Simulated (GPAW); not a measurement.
Here is a GPAW 26.7.0 calculation.

run.py

```python
from ase import Atoms
from ase.filters import FrechetCellFilter
from ase.io import write
from ase.optimize import BFGS
from gpaw import GPAW, PW, setup_paths

setup_paths.insert(0, '.')

atoms = Atoms(['Te', 'Te', 'Ti'],
              cell=[[3.777, 0.0, 0.0],
                    [-1.8885, 3.2709779501, 0.0],
                    [0.0, 0.0, 6.498]],
              scaled_positions=[[0.3333333333, 0.6666666667, 0.7372],
                                [0.6666666667, 0.3333333333, 0.2628],
                                [0.0, 0.0, 0.0]],
              pbc=True)

calc = GPAW(mode=PW(600),
            xc='PBEsol',
            kpts={'size': (7, 7, 4), 'gamma': True},
            occupations={'name': 'fermi-dirac', 'width': 0.05},
            nbands=24,
            convergence={'density': 1e-05, 'forces': 0.0001},
            maxiter=150,
            txt='gpaw.txt')
atoms.calc = calc
opt = BFGS(FrechetCellFilter(atoms), trajectory='relax.traj', logfile='-')
done = opt.run(fmax=0.02, steps=60)
calc.write('gs.gpw')
write('result.traj', atoms)
print('Converged:', done)
print('Cell:', atoms.cell.cellpar().round(4))
print('Volume:', round(atoms.get_volume(), 4))
print(atoms.get_scaled_positions().round(5))
```

Potentials or basis: PAW data sets generated in the run's folder for this functional, pw.

Launch:

```bash
$ gpaw-setup -f PBEsol Te Ti
$ OMP_NUM_THREADS=1 python run.py
```

Problem. Estimate the band gap on the k mesh.

Solution. None (metal or under the smearing width).

Problem. Predict the relaxed volume.

Solution. 25.17 Å³/atom.

Final structure:
```
Te Ti
1.0
     3.70458    0.00000    0.00000
    -1.85229    3.20826    0.00000
     0.00000    0.00000    6.35304
Te Ti
2 1
Direct
  0.33333 0.66667 0.73080
  0.66667 0.33333 0.26920
  0.00000 0.00000 0.00000
```

Caveat: the real-space grid changes only in steps as the cell moves; this functional lacks dispersion, which binds the layers, so the pressure and a relaxed spacing across them are unreliable. The run has no spin-orbit coupling, so splittings on Te are missing.

Run time: the PBEsol cell relaxation behind this (3 atoms in its input) took 4.5 min on one thread of Intel Xeon Platinum 8488C (Sapphire Rapids). The host was shared, so the time is rough.
